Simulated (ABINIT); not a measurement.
Wanted: the native input for an ABINIT 10.8.3 (patched build) run.

```yaml
Task: single point
Functional: PBE
Potentials_or_basis: JTH PAW PBE v2.0
Cutoff: 517 eV
k_mesh: 10 × 10 × 6
Occupations: fermi-dirac, width 0.05 eV
Spin: no spin polarisation
Fine-grid_cutoff: 1034.03 eV
Exchange_and_correlation_inside_the_PAW_spheres: full angular mesh (pawxcdev 0, this build's default; the released program takes 1)
```

The system is W2C.

```xyz
3
Lattice="3.0700 0.0000 0.0000 -1.5350 2.6587 0.0000 0.0000 0.0000 4.6784" Properties=species:S:1:pos:R:3 pbc="T T T"
W     1.5441    0.9189    1.1592
W    -0.0325    1.7448    3.4786
C    -0.0060    0.0098   -0.0064
```

The cell comes from a database or a generator and needn't be the stable form of this composition.

The cell isn't the ideal one: atoms moved at random, drawn with an rms of 0.05 Å.

The input as run:

run.abi

```
# Pseudopotentials
pp_dirpath "./"
pseudos "W.GGA_PBE-JTH.xml, C.GGA_PBE-JTH.xml"

# Structure
acell 3*1.0 Angstrom
rprim
     3.0700456420     0.0000000000     0.0000000000
    -1.5350228210     2.6587375167     0.0000000000
     0.0000000000     0.0000000000     4.6784280000
ntypat 2
znucl 74 6
natom 3
typat 1 1 2
xred
     0.6757660000     0.3456040000     0.2477720000
     0.3175570000     0.6562590000     0.7435470000
    -0.0001220000     0.0036770000    -0.0013640000
chkprim 0
chksymtnons 0
tolsym 1.0e-6

# Plane-wave basis
ecut 517.016339 eV
pawecutdg 38.0

# k points
kptopt 1
ngkpt 10 10 6
nshiftk 1
shiftk 0.0 0.0 0.0

# Exchange and correlation
ixc 11

# Bands and occupations
nband 20
occopt 3
tsmear 0.05 eV

# SCF cycle
nstep 100
tolvrs 1.0e-9

# Output
iomode 3
prtwf 0
prteig 0
prtebands 0
enunit 2
prtden 1
prtvha 1
prtvclmb 1
prtpot 1
```

Potentials or basis: JTH PAW PBE v2.0.

The run is started by

```console
$ abinit run.abi > log 2>&1
```

Results of the run:

* Pressure: -0.5 GPa
* Largest force: 0.487 eV/Å
* Band gap on the k mesh: none (metal or under the smearing width)
* Valence electrons inside the program's atomic spheres: W 11.77, 11.75; C 2.53

Wall time 6 min on 1 thread of Intel(R) Xeon(R) Processor @ 2.70GHz, with other jobs on the host, peak memory 0.3 GiB.
